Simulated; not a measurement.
Crystal: Mg3Fe.

```
CELL_PARAMETERS angstrom
2.93339 0.00000 0.00000
0.00000 4.66957 0.00000
0.00000 0.00000 5.14882
ATOMIC_POSITIONS crystal
Fe 0.00000 0.00000 0.15881
Mg 0.00000 0.50000 0.85784
Mg 0.50000 0.50000 0.32017
Mg 0.50000 0.00000 0.66317
```

The cell comes from a database or a generator and needn't be the stable form of this composition.

```yaml
Program: an electronic-structure code
Task: single point
Functional: PBE
Potentials_or_basis: built-in PAW
Cutoff: "420 eV (not typed: the program's choice for these potentials)"
k_mesh: 9 × 6 × 5
Occupations: fermi-dirac, width 0.05 eV
Spin: collinear spin, ferromagnetic start
Starting_moments: "[3.0, 0.0, 0.0, 0.0] μB"
```

On this cell: pressure 3.1 GPa; largest force 0.162 eV/Å; net moment 2.31 μB per cell; site moments Fe +2.49; Mg +0.00, -0.04, -0.05 μB; band gap on the k mesh none (metal or under the smearing width).

The same run follows on a disturbed copy (atoms moved at random, drawn with an rms of 0.05 Å):

```
Fe Mg
1.0
     2.93339    0.00000    0.00000
     0.00000    4.66957    0.00000
     0.00000    0.00000    5.14882
Fe Mg
1 3
Direct
  0.00851 0.99649 0.15661
  0.99643 0.49472 0.85917
  0.48000 0.50682 0.32466
  0.49218 0.99252 0.65947
```

**Question.** What does the disturbed cell give?

**Answer.** The energy (extrapolated to zero smearing) moves by +3.3 meV/atom; pressure 3.1 GPa; largest force 0.273 eV/Å; net moment 2.31 μB per cell; site moments Fe +2.48; Mg +0.00, -0.04, -0.05 μB; band gap on the k mesh none (metal or under the smearing width).

Forces on the atoms (eV/Å):
```
Fe  -0.126  0.081  0.088
Mg  -0.096 -0.048 -0.113
Mg   0.150 -0.228  0.010
Mg   0.073  0.195  0.016
```

Stress tensor (GPa, compression positive):
```
 1.66 -0.04  0.48
-0.04  4.48  0.30
 0.48  0.30  3.23
```

Of two timed runs behind this (PBE single point; inputs of 4 atoms), the shorter took 28 s of wall time and the longer 60 s, on 2 threads of Intel Xeon at 2.5 GHz (Skylake/Cascade Lake). Launch command: `dft run input.yaml --threads 2 --pin off --max-ram 5120MiB --backend cpu --events-out ev --progress --plain --runs-dir out`. The hosts were shared, and the program was a development build.
